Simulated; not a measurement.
Set up this calculation, as the native input.

```
Task                : single point
Functional          : PBE
Potentials or basis : built-in PAW
Cutoff              : 420 eV (not typed: the program's choice for these potentials)
k mesh              : 9 × 9 × 5
Occupations         : gaussian, width 0.011 eV
Spin                : no spin polarisation
```

Crystal: TiSe.

```xyz
4
Lattice="3.5590 0.0000 0.0000 -1.7795 3.0822 0.0000 0.0000 0.0000 6.2200" Properties=species:S:1:pos:R:3 pbc="T T T"
Se    1.7795    1.0274    4.6650
Se    0.0000    2.0548    1.5550
Ti    0.0000    0.0000    3.1100
Ti    0.0000    0.0000    0.0000
```

The input as run:

input.yaml

```yaml
crystal:
  lattice:
    - [3.559, 0.0, 0.0]
    - [-1.7795, 3.0821844121, 0.0]
    - [0.0, 0.0, 6.22]
  atoms:
    - { symbol: Se, position: [0.6666666667, 0.3333333333, 0.75] }
    - { symbol: Se, position: [0.3333333333, 0.6666666667, 0.25] }
    - { symbol: Ti, position: [0.0, 0.0, 0.5] }
    - { symbol: Ti, position: [0.0, 0.0, 0.0] }
hamiltonian:
  xc: pbe
  pseudopotentials: { kind: paw }
kpoints:
  mp_grid: { grid: [9, 9, 5] }
scf:
  occupations: { method: gaussian, width: 0.011 }
output:
  forces: true
  stress: true
  eigenvalues: true
```

Potentials or basis: built-in PAW.

Launch:

```bash
$ dft run input.yaml --threads 2 --pin off --max-ram 5632MiB --backend cpu --events-out ev --progress --plain --runs-dir out
```

It gave:

- Pressure: 4.5 GPa
- Band gap on the k mesh: none (metal or under the smearing width)

Run time: 7 s on 2 threads of Intel(R) Xeon(R) Processor @ 2.50GHz (Skylake/Cascade Lake), on a shared host, peak memory 0.4 GiB.
